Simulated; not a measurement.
# ZnSe: the cost of one run

Method: DFT PBEsol, scalar-relativistic, plane waves, PAW.

6 further runs of the same task are left out: 6 set aside as unsound or not needed.

## (1) The system as given

The structure is tetragonal, space group P4/nmm (No. 129). Conventional cell: a = 4.026 Å, b = 4.026 Å, c = 5.529 Å, α = 90.00°, β = 90.00°, γ = 90.00°. Zn (site symmetry -4m2) has 4 Se at 2.50 Å and 4 Zn at 2.85 Å as nearest neighbours. Around Se (site symmetry 4mm) lie 4 Zn at 2.50 Å.

Structure file:

```cif
data_structure
_symmetry_space_group_name_H-M 'P 1'
_symmetry_Int_Tables_number 1
_cell_length_a 4.0259
_cell_length_b 4.0259
_cell_length_c 5.5294
_cell_angle_alpha 90.000
_cell_angle_beta 90.000
_cell_angle_gamma 90.000
_cell_volume 89.62
loop_
_atom_site_label
_atom_site_type_symbol
_atom_site_fract_x
_atom_site_fract_y
_atom_site_fract_z
_atom_site_occupancy
Zn1 Zn 0.00000 0.00000 0.00000 1
Zn2 Zn 0.50000 0.50000 0.00000 1
Se1 Se 0.00000 0.50000 0.26814 1
Se2 Se 0.50000 0.00000 0.73186 1
```

It goes back to an entry of the Materials Project, which need not be the stable form.

It is the result of an earlier relaxation at this level (volume 22.41 Å³/atom; gap on the mesh: 1.72 eV).

## (2) What is varied

The energy is mapped over a normal mode and a strain (zone-centre modes of the cell shown) (x along [1 0 0], y along [0 1 0], z along [0 0 1] of the conventional cell).

First coordinate, amplitude of mode 8 (151 cm⁻¹), largest displacement in the unstrained cell: 11 values from −0.173 Å. Second coordinate, strain +e along z and -e/2 along x and y: 7 values from −7.00 %.

Nothing else is relaxed (the pattern is fixed in fractional coordinates). Energies count from the relaxed high-symmetry cell. Points are written as (first, second).

The modes come from a phonon run on the reference cell, made beforehand.

The patterns, per unit of each coordinate (Å):

| atom | x1 | y1 | z1 |
| --- | --- | --- | --- |
| Zn1 | 0.000 | 1.000 | 0.000 |
| Zn2 | 0.000 | 1.000 | 0.000 |
| Se3 | 0.000 | -0.828 | 0.000 |
| Se4 | 0.000 | -0.828 | 0.000 |

## (3) Point (−0.104 Å, −7.00 %)

The input, input.yaml:

```yaml
crystal:
  lattice:
    - [4.1668575161, 0.0, 0.0]
    - [0.0, 4.1668575161, 0.0]
    - [0.0, 0.0, 5.1423464226]
  atoms:
    - { symbol: Zn, position: [0.0, -0.0257827391, 0.0] }
    - { symbol: Zn, position: [0.5, 0.4742172609, 0.0] }
    - { symbol: Se, position: [0.0, 0.5213455, 0.2681449472] }
    - { symbol: Se, position: [0.5, 0.0213455, 0.7318550528] }
basis:
  ecutwfc: 520.0
kpoints:
  mp_grid: { grid: [8, 8, 6] }
hamiltonian:
  xc: pbesol
scf:
  occupations: { method: gaussian, width: 0.05 }
output:
  forces: true
  stress: true
  eigenvalues: true
```

Started as:

```bash
> dft run input.yaml --threads 2 --pin off --max-ram 4096MiB --backend cpu --events-out ev --progress --plain --runs-dir out
```

What time and memory should one allow on 2 threads of Intel Xeon 6975P-C (Granite Rapids), shared host?

About 7.8 s, with a peak of 0.63 GiB.
